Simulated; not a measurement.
ZnNi: pressure against volume

ZnNi, P4/mmm, a = 2.693 Å, c = 3.189 Å. The structure is a COD entry; whether it is the stable form wasn't checked. The program: r2SCAN, PAW, 500 eV, Γ-centred 16×16×14 mesh on 2 atoms, Gaussian smearing 0.10 eV; no spin polarisation. Shape and atoms are relaxed at each volume; pressure is positive in compression.

```tsv
V (Å³/atom)	P (GPa)
10.867	12.18
11.214	5.56
11.560	0.00
11.907	-4.68
12.254	?
```

Question: Take V0 = 11.560 Å³/atom, fit the third-order Birch–Murnaghan form to the other rows, and predict the missing pressure.

Answer: With the Eulerian strain f = ½[(V0/V)^(2/3) − 1] and y = P/[3f(1 + 2f)^(5/2)], the form is the line y = B0 + 1.5 B0 (B0′ − 4) f. Rows (f, y): 0.02104, 174.1; 0.01023, 172.2; -0.00976, 167.9. Means f = 0.007170, y = 171.40; Σ(Δf)² = 0.0004884, ΣΔfΔy = 0.09915; the slope is their ratio. y = 169.9 + 203.0 f GPa, so B0 = 169.9 GPa and B0′ = 4 + 2 × (203.0)/(3 × 169.9) = 4.80. At V = 12.254, f = -0.01906, y = 166.03 and P = -8.61 GPa. The run gave -8.60 GPa, so the fit is 0.01 GPa too low, within twice the rms miss on the fitted rows (0.006 GPa). The form still works here, 33 % of the fitted range beyond its end.

Wall times with 2 atoms in the input, where recorded: r2SCAN fixed-volume relaxation (4 runs), 37 to 50 s each; r2SCAN cell relaxation, 3.3 min. They ran on one thread of Arm Neoverse V2. Each time covers all that its run computed. The hosts were shared with other jobs. The program was a development build.
